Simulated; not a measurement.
**Property card for YNiC₂**

Method: DFT PBE, scalar-relativistic, plane waves, PAW.

Cutoff 420 eV; k points 12×12×12 on the computed 4-atom cell (Γ-centred); Gaussian smearing, width 0.10 eV; no spin polarisation.

The structure is relaxed at this level of theory with its symmetry kept. Whether it is the stable form of this composition wasn't checked.

```
Y Ni C
1.0
     3.61115    0.00000    0.00000
     0.00000    2.25839    3.00166
     0.00000   -2.25839    3.00166
Y Ni C
1 1 2
Direct
  0.00000 0.00307 0.00307
  0.50000 0.61428 0.61428
  0.50000 0.45466 0.15100
  0.50000 0.15100 0.45466
```

Q: Formation energy from the elements' standard states (uncorrected)?

A: -0.346 eV/atom.

Q: Density of states at the Fermi level?

A: 1.18 states/eV per cell.

Q: Löwdin character within 0.5 eV of the Fermi level?

A: Y 4d 41 %, Ni 3d 27 %, C 2p 25 %.

A ferromagnetic start lost its moments in a first run, so spin was left out; other magnetic orders weren't tried.

Cost: 1 run of about 3 core-minutes, on Arm Neoverse V2 (shared hosts).